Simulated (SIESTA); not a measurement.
## AlAs: equation of state with PBE

The system is AlAs.

```
As Al
1.0
     0.00000    2.83040    2.83040
     2.83040    0.00000    2.83040
     2.83040    2.83040    0.00000
As Al
1 1
Cartesian
  4.2456 4.2456 4.2456
  0.0000 0.0000 0.0000
```

- Program: SIESTA 5.4.2
- Task: equation of state
- Functional: PBE
- Potentials or basis: PseudoDojo 0.4 standard (PBE files)
- Basis: DZP (energy shift 0.005 Ry)
- Grid cutoff: 500 Ry
- Energy shift: 0.005 Ry
- k mesh: 8 × 8 × 8
- Occupations: fermi-dirac, width 0.05 eV
- Spin: no spin polarisation

```yaml
Equilibrium_volume: 23.63 Å³/atom
Bulk_modulus: 67 GPa
Pressure_derivative_of_the_bulk_modulus: 4.8
```

Energy against volume, from the lowest point:
| volume (Å³/atom) | energy (meV/atom) |
| --- | --- |
| 21.314 | 57.87 |
| 21.768 | 35.89 |
| 22.221 | 19.79 |
| 22.675 | 8.75 |
| 23.128 | 2.29 |
| 23.582 | 0.00 |
| 24.035 | 1.34 |

All runs of the series together: 3.3 min on 1 thread of Arm Neoverse V1 (shared host).

Caveat: semicore shells carry a single zeta, which can move pressures by several GPa and volumes by a few percent; the basis of atomic orbitals isn't converged, which shifts pressures, moduli and gaps. Zero-point motion and thermal expansion aren't in these numbers.
